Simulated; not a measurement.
**Structures of TiOF2: which is lowest?**

Plane-wave DFT with scalar-relativistic PAW potentials, cutoff 420 eV, Γ-centred meshes chosen by cell and gap, Gaussian smearing with energies taken to zero width. Every cell was relaxed (cell and atoms) in a run of its own, within the symmetry of its start. Functional: PBE.

Relaxed structures (starts from databases or built by putting these elements on another compound's sites):
A. C2/c, 8 atoms in the computed cell, a = 6.419 Å, b = 8.069 Å, c = 3.733 Å, β = 114.1°; sites (symmetry × multiplicity) Ti 2 × 4, O 2 × 4, F 1 × 8; start: built
B. P4/mmm, 4 atoms in the computed cell, a = 3.946 Å, c = 3.688 Å; sites (symmetry × multiplicity) Ti 4/mmm × 1, O 4/mmm × 1, F mmm. × 2; start: database

Q: Rank them by energy. Could pressure change the order?

A:
| structure | group | E − E(lowest) (meV/atom) | V (Å³/atom) | gap on mesh (eV) |
| --- | --- | --- | --- | --- |
| B | P4/mmm | 0.0 | 14.36 | 2.18 |
| A | C2/c | 50 | 11.03 | 2.65 |

B is lowest, 50 meV/atom under A. A is denser by 3.33 Å³/atom, so pressure favours it: ΔE/ΔV, with ΔE in eV and 1 eV/Å³ = 160.2 GPa, gives about 2.4 GPa for equal enthalpy if both cells were rigid, a rough figure since the two compress differently. Other structures may lie lower than all of these, and vibrations aren't counted.

Timing: of two timed runs behind this (PBE cell relaxation; inputs of 4 to 8 atoms), the shorter took 14 s of wall time and the longer 2.3 min, on one thread of Arm Neoverse V2 or Intel Xeon 6975P-C (Granite Rapids). Launch command: `dft run input.yaml --threads 1 --pin off --max-ram 2560MiB --backend cpu --events-out ev --progress --plain --runs-dir out`. The hosts were shared, so the times are rough. The program was a development build.
